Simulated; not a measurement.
**Tl2O3: field gradients at two levels of theory**

Cell: a computed structure from the Materials Project (it need not be an observed phase).

Space group Ia-3 (No. 206); a = 10.6173 Å.

| site | Wyckoff | site symmetry | x | y | z |
| --- | --- | --- | --- | --- | --- |
| Tl1 | 8a | .-3. | 0.0000 | 0.5000 | 0.0000 |
| Tl5 | 24d | 2.. | 0.7500 | 0.2170 | 0.0000 |
| O | 48e | 1 | 0.4043 | 0.1384 | 0.3668 |

One atom of each set is listed; the run and its k-mesh use a cell of 40 atoms with edges of 9.19, 9.19, 9.19 Å.

First run. Computed with an electronic-structure code: DFT, PBE, plane waves and PAW, scalar-relativistic, 420 eV cutoff, Γ-centred 5×5×5 k-points, Fermi–Dirac smearing 0.05 eV.

| site | V_zz (10²¹ V/m²) | η |
| --- | --- | --- |
| Tl1 | 16.24 | 0.00 |
| Tl5 | 12.95 | 0.80 |
| O | 3.06 | 0.52 |

Second run. The same atoms and settings, except that the functional is r2SCAN and the cutoff is 500 eV.

(1) What does the second run give?

Answers

(1) 

```
site   V_zz     η  change of V_zz
 Tl1  16.02  0.00           -0.22
 Tl5  13.13  0.77           +0.18
   O   2.95  0.62           -0.11
```

The largest change of V_zz is on Tl1, from 16.24 to 16.02. In per cent, |V_zz| changes by -1 to +1 on Tl, -4 on O (all sites that start above 2).

With no gap above 0.1 eV, as in a metal, the gradients can converge slowly in k. Spin–orbit coupling is left out, which by the program's warning shifts gradients at and beside Tl by some per cent, and by up to a factor of two. Semilocal functionals make gaps too small and can close them, so the real compound need not be a metal.
For the first run: At this cell the PBE pressure is 5 GPa, so with PBE the cell would grow if it were relaxed. The entry's cell may itself be off.

Time and hardware: of two timed runs behind this (inputs of 40 atoms), the shorter took 2.5 min of wall time and the longer 4.4 min, on one thread of Arm Neoverse V2. Launch command: `dft run input.yaml --threads 1 --pin off --max-ram 3072MiB --backend cpu --events-out ev --progress --plain --runs-dir out`. The hosts were shared with other jobs. The program was a development build.
